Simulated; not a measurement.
How much do the gradients of KZnPO₄ depend on the method?

Cell: a COD entry, ions relaxed with PBE at fixed cell.

Space group Pna2_1 (No. 33); a = 8.7305, b = 9.1651, c = 5.3539 Å.

```
site  Wyckoff  site symmetry       x       y       z
   K       4a              1  0.0040  0.2246  0.0262
  Zn       4a              1  0.3113  0.0898  0.5187
   P       4a              1  0.2100  0.4257  0.5234
 O13       4a              1  0.2785  0.2886  0.3939
 O17       4a              1  0.7193  0.5536  0.2901
 O21       4a              1  0.0352  0.4090  0.5475
 O25       4a              1  0.7462  0.4373  0.8647
```

One atom of each set is listed.

First run. Method: Kohn–Sham DFT, PBE, plane waves and PAW, scalar-relativistic, 420 eV cutoff, Γ-centred 3×3×4 k-points, Fermi–Dirac smearing 0.02 eV.

```tsv
site	V_zz (10²¹ V/m²)	η
K	-1.72	0.56
Zn	3.03	0.29
P	-0.22	0.79
O13	9.86	0.39
O17	9.32	0.54
O21	11.12	0.07
O25	9.48	0.46
```

Second run. The same atoms and settings, except that the functional is r2SCAN and the cutoff is 500 eV.

(1) What does the second run give?

## Answers

(1) 

```csv
site,V_zz,η,change of V_zz
K,-1.85,0.57,-0.13
Zn,3.07,0.29,+0.04
P,0.25,0.91,–
O13,9.91,0.38,+0.05
O17,9.40,0.51,+0.08
O21,11.08,0.08,-0.04
O25,9.60,0.43,+0.12
```

The largest change of V_zz along a kept axis is on K, from -1.72 to -1.85. The whole tensor moves most on O25, by 0.32 along its most changed direction. In per cent, |V_zz| changes by +8 on K, +1 on Zn, 0 to +1 on O (all sites that start above 0.5). On P the largest principal value lies along another axis in the second run, so the two V_zz can't be compared directly.

For the second run: The largest force is 0.6 eV/Å, so the atoms aren't at the calculated equilibrium and relaxing them would move these values. With these PAW files V_zz is typically within 2 to 3 % of all-electron values, but misses above 10 % occur on Zn.

Of two timed runs behind this (inputs of 28 atoms), the shorter needed 3.8 min of wall time and the longer 8.4 min, on one thread of Arm Neoverse V2. Launch command: `dft run input.yaml --threads 1 --pin off --max-ram 3072MiB --backend cpu --events-out ev --progress --plain --runs-dir out`. The hosts were shared, and the program was a development build.
